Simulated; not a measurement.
**GaCl3: the band gap up the ladder of functionals**

One table from this session's results is given with a row withheld; the runs are named, their logs left out.

The runs shown are made with an electronic-structure code. PAW datasets, plane waves. (Simulation; spin polarisation is off.)

## The structure to begin with

The cell was relaxed beforehand with r2SCAN+rVV10.

The symmetry is C2/m (No. 12, monoclinic); conventional cell a = 11.911 Å, b = 6.747 Å, c = 6.958 Å, β = 125.7°, 28.38 Å³ an atom. Near Ga stand 4 Cl at 2.11–2.30 Å; near Cl stand 2 Ga at 2.30 Å; near Cl stand 1 Ga at 2.13 Å; near Cl stand 1 Ga at 2.11 Å.

The structure in full:

```cif
data_structure
_symmetry_space_group_name_H-M 'P 1'
_symmetry_Int_Tables_number 1
_cell_length_a 6.8497
_cell_length_b 6.8497
_cell_length_c 6.9575
_cell_angle_alpha 120.572
_cell_angle_beta 120.572
_cell_angle_gamma 59.010
_cell_volume 227.08
loop_
_atom_site_label
_atom_site_type_symbol
_atom_site_fract_x
_atom_site_fract_y
_atom_site_fract_z
_atom_site_occupancy
Ga1 Ga 0.34013 0.34013 0.76752 1
Ga2 Ga 0.65987 0.65987 0.23248 1
Cl1 Cl 0.25859 0.74141 0.00000 1
Cl2 Cl 0.74141 0.25859 0.00000 1
Cl3 Cl 0.30656 0.30656 0.43185 1
Cl4 Cl 0.69344 0.69344 0.56815 1
Cl5 Cl 0.17645 0.17645 0.80303 1
Cl6 Cl 0.82355 0.82355 0.19697 1
```

The first run:

Input file input.yaml:

```yaml
crystal:
  lattice:
    - [5.9613920092, -3.3734719131, 0.0200294347]
    - [5.9613920092, 3.3734719131, 0.0200294347]
    - [-4.0850022896, 0.0, 5.6320488958]
  atoms:
    - { symbol: Ga, position: [0.3401276766, 0.3401276766, 0.7675235318] }
    - { symbol: Ga, position: [0.6598723234, 0.6598723234, 0.2324764682] }
    - { symbol: Cl, position: [0.2585897951, 0.7414102049, 0.0] }
    - { symbol: Cl, position: [0.7414102049, 0.2585897951, 0.0] }
    - { symbol: Cl, position: [0.3065609443, 0.3065609443, 0.4318482015] }
    - { symbol: Cl, position: [0.6934390557, 0.6934390557, 0.5681517985] }
    - { symbol: Cl, position: [0.1764502295, 0.1764502295, 0.8030270705] }
    - { symbol: Cl, position: [0.8235497705, 0.8235497705, 0.1969729295] }
kpoints:
  mp_grid: { grid: [6, 6, 6] }
  band_path:
    path:
      - [[0.0, 0.0, 0.0], [0.3715799623942, -0.3715799623942, -2.450264423834e-17]]
      - [[0.6284200376058, 0.3715799623942, 9.775929970698e-17], [0.5, 0.5, 9.775929970698e-17], [0.0, 0.0, 0.0], [4.762862813065e-17, 4.762862813065e-17, 0.5], [0.2498197468283, -0.2498197468283, 0.5]]
      - [[-0.2498197468283, -0.7501802531717, 0.5], [-0.5, -0.5, 0.5], [0.0, 0.0, 0.0]]
      - [[1.234136826725e-16, -0.5, 0.5], [0.0, 0.0, 0.0], [0.5, 3.137720236689e-18, 4.887964985349e-17]]
    npoints: 10
hamiltonian:
  xc: pbe
scf:
  occupations: { method: fermi_dirac, width: 0.02 }
  n_extra_bands: 6
output:
  forces: true
  stress: true
  eigenvalues: true
  write_density: true
  write_potential: true
  elf: true
  volumetric_format: npy
```

Launch:

```
$ dft run input.yaml --threads 2 --pin off --max-ram 29491MiB --backend cpu --events-out ev --progress --plain --runs-dir out
```

Among the steps run: Band structure with PBE; Single point with r2SCAN; Single point with HSE06; PBE+SOC; PBE0 at the same geometry.

One of the session's tables, all rows but one given; the rest of the session is left out.

| level | gap (eV) |
| --- | --- |
| PBE | ? |
| r2SCAN | 4.74 |
| HSE06 | 5.62 |
| PBE+SOC | 4.11 |
| PBE0 | 6.36 |

Q: Estimate the row for PBE from the others.

The run gave: gap (eV): 4.12. In the column «gap (eV)» it lies between PBE+SOC (4.11) and r2SCAN (4.74).

Meshes: PBE 6×6×6, r2SCAN 6×6×6, HSE06 4×4×4, PBE+SOC 6×6×6, PBE0 4×4×4

What this shows: PBE+SOC gives the least gap, 4.11 eV, and PBE0 the largest, 6.36 eV. Against HSE06, PBE is short by 1.50 eV, at 73 % of it, and r2SCAN 84 %. PBE0 lies 0.74 eV above HSE06, which differs from it by screening the long-range exchange.

Caveats from the session: Warnings in the runs' records: stress scf threshold loose, stress exchange threshold loose.

Time and hardware: 5 timed runs behind this (inputs of 8 atoms) took 18 to 88 s of wall time each (median 28 s), on 2 threads of AMD EPYC 7R13 (Zen 3), plus one NVIDIA H100 GPU for 3 of the runs. Of these: PBE band structure, 18 s on 2 threads; r2SCAN single point, 28 s on 2 threads; PBE0 single point, 81 s on one NVIDIA H100 GPU, with 2 threads; HSE06 single point, 88 s on one NVIDIA H100 GPU, with 2 threads. This isn't a like-for-like benchmark. The hosts were shared with other jobs. The program was a development build.
